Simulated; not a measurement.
# Ba2MgB6O12, one structure, two calculations

Cell: a Materials Project structure (computed, not necessarily an observed phase).

```cif
data_Ba2MgB6O12
_symmetry_space_group_name_H-M 'R-3:H'
_symmetry_Int_Tables_number 148
_cell_length_a 7.1494
_cell_length_b 7.1494
_cell_length_c 17.0625
_cell_angle_alpha 90.000
_cell_angle_beta 90.000
_cell_angle_gamma 120.000
loop_
_atom_site_label
_atom_site_type_symbol
_atom_site_symmetry_multiplicity
_atom_site_Wyckoff_symbol
_atom_site_fract_x
_atom_site_fract_y
_atom_site_fract_z
Ba Ba 6 c 0.0000 0.0000 0.7910
Mg Mg 3 a 0.0000 0.0000 0.0000
B B 18 f 0.2239 0.1673 0.4115
O10 O 18 f 0.6737 0.1020 0.4125
O16 O 18 f 0.0539 0.2151 0.4116
```

One atom of each set is listed; the run and its k-mesh use a cell of 21 atoms with edges of 7.03, 7.03, 7.03 Å.

First run. The numbers come from a DFT calculation (PBE, plane waves and PAW, scalar-relativistic, 420 eV cutoff, Γ-centred 4×4×4 k-points, Fermi–Dirac smearing 0.02 eV).

```
site  V_zz (10²¹ V/m²)     η
  Ba              4.90  0.00
  Mg             -0.69  0.00
   B              2.42  0.68
 O10             -6.27  0.34
 O16              7.89  0.44
```

Second run. The same atoms and settings, except that the functional is r2SCAN and the cutoff is 500 eV.

Problem. Given the first result, estimate the second.

Solution. 

| site | V_zz | η | change of V_zz |
| --- | --- | --- | --- |
| Ba | 5.29 | 0.00 | +0.39 |
| Mg | -0.64 | 0.00 | +0.05 |
| B | 2.56 | 0.67 | +0.14 |
| O10 | -6.47 | 0.36 | -0.20 |
| O16 | 7.94 | 0.45 | +0.05 |

The largest change of V_zz is on Ba, from 4.90 to 5.29. In per cent, |V_zz| changes by +8 on Ba, -7 on Mg, +6 on B, +1 to +3 on O (all sites that start above 0.5).

Without spin–orbit coupling (the program notes it for Ba) the gradients can shift by some per cent, and by up to a factor of two, as the program warns.
For the second run: At this cell the principal stresses reach 5 GPa in size with r2SCAN, which can matter for small gradients. The largest force is 0.4 eV/Å, so the atoms aren't at the calculated equilibrium and relaxing them would move these values.

Time and hardware: of two timed runs behind this (inputs of 21 atoms), the shorter took 35 s of wall time and the longer 81 s, on one thread of Arm Neoverse V1. Launch command: `dft run input.yaml --threads 1 --pin off --max-ram 2560MiB --backend cpu --events-out ev --progress --plain --runs-dir out`. The hosts were shared, so the times are rough. The program was a development build.
